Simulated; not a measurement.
Theory: DFT PBE, scalar-relativistic, plane waves, PAW. Settings: cutoff 420 eV, Γ-centred meshes no coarser than 0.19 Å⁻¹ for metals and 0.3 Å⁻¹ for insulators (2π included), Gaussian smearing.

Temperature and zero-point effects are left out. Larger cells and other orderings weren't all tried, so the list isn't exhaustive. The k mesh leaves about 4 meV/atom of noise in metals. No run is spin-polarised.

4 distinct structures were compared, and only named types are asked about.

Task: Which is lower for GeRh, the MnP (Rh on Mn sites) or the CoSn (Ge on Co sites) structure, and by how much?

Result: The MnP (Rh on Mn sites) structure, by 644 meV/atom. It takes 15.5 Å³/atom against 16.8.

Task: Which is lower for GeRh, the MnP (Rh on Mn sites) or the FeSi (B20) structure, and by how much?

Result: The MnP (Rh on Mn sites) structure, by 40 meV/atom. It takes 15.5 Å³/atom against 15.0.

Task: Which is lower for GeRh, the FeSi (B20) or the CoSn (Ge on Co sites) structure, and by how much?

Result: The FeSi (B20) structure, by 604 meV/atom. It takes 15.0 Å³/atom against 16.8.

Time and hardware: 6 of the runs behind this (PBE cell relaxation) took 10 s to 11 min of wall time each (median 2 min), on one thread of Arm Neoverse V1 (where recorded). Some hosts were shared, and the program was a development build.
